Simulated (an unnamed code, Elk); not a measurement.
## unnamed-code LAPW against Elk on Bi2Se3

```
Bi Se
1.0
     2.07150    1.19598    9.54533
    -2.07150    1.19598    9.54533
     0.00000   -2.39196    9.54533
Bi Se
2 3
Direct
  0.40080 0.40080 0.40080
  0.59920 0.59920 0.59920
  0.00000 0.00000 0.00000
  0.21170 0.21170 0.21170
  0.78830 0.78830 0.78830
```

Atoms are numbered in the order listed.

Conventional cell: a = 4.143 Å, b = 4.143 Å, c = 28.636 Å, α = 90.00°, β = 90.00°, γ = 120.00°. Bi (atom 1) has 6 Se at 2.85 to 3.07 Å as nearest neighbours. Se (atom 3) has 6 Bi at 3.07 Å as nearest neighbours. Se (atom 4) is surrounded by 3 Bi at 2.85 Å.

The cell is COD entry 9011965, as deposited and not checked against the literature; nothing was relaxed.

No spin–orbit coupling, which matters for the heavy atoms here.

Levels of theory: DFT, PBE, all-electron LAPW, scalar-relativistic (unnamed code); DFT, PBE, all-electron APW+lo, Dirac cores, scalar-relativistic bands (Elk 11.2.3 with local patches).

For LAPW: a Γ-centred 6×6×6 k mesh, Fermi–Dirac smearing of 0.03 eV, basis error target 0.5 meV/atom, no spin polarisation. Elk uses a Γ-centred 6×6×6 k mesh, Fermi–Dirac smearing of 0.0136 eV, R·Kmax = 8 on the mean sphere radius, lmax = 10.

Levels are in eV from the valence-band top of each run, named by the unnamed code's filling and matched by band index.

Give the gap or its absence and band levels at some symmetry points as each program finds them.

Gap: 0.22 eV, direct at Γ (so small a gap may close at points that the mesh and path miss).
| quantity | unnamed code | Elk | difference |
| --- | --- | --- | --- |
| band gap (eV) | 0.221 | 0.219 | -0.002 |
| third level below zero at F (0.500, 0.000, 0.500) | -1.880 | -1.884 | -0.004 |
| highest filled level at F (0.500, 0.000, 0.500) | -1.003 | -1.005 | -0.002 |
| lowest empty level at F (0.500, 0.000, 0.500) | 1.343 | 1.340 | -0.003 |
| third empty level at F (0.500, 0.000, 0.500) | 2.593 | 2.595 | +0.002 |
| third level below zero at S0 (0.339, -0.339, 0.000) | -1.745 | -1.746 | -0.001 |
| highest filled level at S0 (0.339, -0.339, 0.000) | -0.688 | -0.688 | 0.000 |
| lowest empty level at S0 (0.339, -0.339, 0.000) | 1.665 | 1.666 | +0.001 |
| third empty level at S0 (0.339, -0.339, 0.000) | 2.603 | 2.603 | 0.000 |
| third level below zero at T (0.500, 0.500, 0.500) | -1.381 | -1.383 | -0.002 |
| highest filled level at T (0.500, 0.500, 0.500) | -0.454 | -0.445 | +0.009 |
| lowest empty level at T (0.500, 0.500, 0.500) | 0.635 | 0.625 | -0.010 |
| third empty level at T (0.500, 0.500, 0.500) | 1.705 | 1.705 | 0.000 |

How closely do the listed levels (all under 8 eV) agree, and where least?

On average within 3 meV; the largest difference is 10 meV, for the lowest empty level at T (0.500, 0.500, 0.500). Mesh, smearing or basis can differ between the runs, so the differences give a measure of numerical error and don't rank the programs.

Wall times with 5 atoms in the input: unnamed code, 2.4 min, on 2 threads of Arm Neoverse V1. The hosts were shared, so the times are rough. The unnamed code was a development build.
